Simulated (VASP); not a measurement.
## Ni3Sn: single point with PBE

The system is Ni3Sn.

```
Ni Sn
1.0
     0.00000    2.96897    2.96897
     2.96897    0.00000    2.96897
     2.96897    2.96897    0.00000
Ni Sn
3 1
Direct
  0.50000 0.50000 0.50000
  0.25000 0.25000 0.25000
  0.75000 0.75000 0.75000
  0.00000 0.00000 0.00000
```

| Item | Value |
| --- | --- |
| Program | VASP 6.6.1 |
| Task | single point |
| Functional | PBE |
| Potentials or basis | VASP PAW PBE potentials, release 64 (Ni, Sn_d) |
| Cutoff | 520 eV |
| k mesh | 12 × 12 × 12 |
| Occupations | gaussian, width 0.1 eV |
| Spin | no spin polarisation |
| Dipole correction | no |
| Further INCAR settings | ALGO = Fast; EDIFF = 1e-06; NBANDS = 30 |

```
Pressure               : 0.2 GPa
Band gap on the k mesh : none (metal or under the smearing width)
```

Levels at points of the mesh, in eV from the Fermi level:
```csv
k point,band 18,band 19,band 20,band 21,band 22,band 23,band 24,band 25,band 26,band 27
"(0.00, 0.00, 0.00)",-0.66,-0.66,-0.58,-0.58,3.44,4.03,4.03,4.03,5.14,5.14
"(0.50, 0.00, 0.00)",-0.71,-0.71,-0.61,-0.61,-0.39,3.18,3.18,3.39,3.98,3.98
"(0.50, 0.50, 0.00)",-1.12,-0.78,-0.69,-0.62,-0.40,-0.40,-0.38,2.80,3.57,11.64
```

Wall time 54 s on 1 thread of Intel(R) Xeon(R) 6975P-C (Granite Rapids) (shared host), peak memory 0.24 GiB.

Spin polarisation is off, so any magnetic state and its effect on volume and gap are missing.
